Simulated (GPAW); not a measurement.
**SnS2 (Berndtite-2T) in GPAW: convergence with basis set**

SnS2 (Berndtite-2T):

```
Sn S
1.0
     3.63900    0.00000    0.00000
    -1.81950    3.15147    0.00000
     0.00000    0.00000    5.86800
Sn S
1 2
Cartesian
  0.0000 0.0000 0.0000
  1.8195 1.0505 4.4010
  0.0000 2.1010 1.4670
```

```yaml
Program: GPAW 26.7.0
Task: convergence study
Functional: LDA
Potentials_or_basis: the program's PAW data sets (release 1.2.1) made for this functional
Basis: lcao:sz(dzp)
Grid_spacing: 0.16 Å
k_mesh: 6 × 6 × 4
Occupations: fermi-dirac, width 0.05 eV
Spin: no spin polarisation
```

These are the settings of the first run; the series varies basis set, with any setting tied to it.

Hardware: 1 thread of Arm Neoverse V1, with other jobs on the host.

The values tried are lcao:sz(dzp), lcao:szp(dzp), lcao:dz(dzp), lcao:dzp, fd, pw, loosest first. From which on does the gap on the mesh stay within 0.01 eV of the tightest run that finished?

From fd on.

| basis set | energy less the tightest run, at zero smearing (meV/atom) | largest force (eV/Å) | gap on the mesh (eV) | SCF cycles | CPU time (s) | peak memory (GiB) |
| --- | --- | --- | --- | --- | --- | --- |
| lcao:sz(dzp) | 1204.38 | 1.432 | 0.989 | 9 | 16 | 0.2 |
| lcao:szp(dzp) | 531.63 | 0.593 | 1.285 | 9 | 57 | 0.21 |
| lcao:dz(dzp) | 740.48 | 0.695 | 1.261 | 9 | 23 | 0.2 |
| lcao:dzp | 293.09 | 0.274 | 1.252 | 9 | 68 | 0.22 |
| fd | 5.61 | 0.040 | 1.290 | 12 | 79 | 0.38 |
| pw | 0.00 | 0.041 | 1.290 | 10 | 26 | 0.17 |

Against the tightest run, the largest force stays within 0.005 eV/Å from fd on. Not settled before the last step: the energy (to 1 meV/atom). The tightest run that finished is the yardstick and may itself not be fully converged.

Caveat, for the tightest run too: spin-orbit coupling is left out, which moves the levels of the heavy elements.
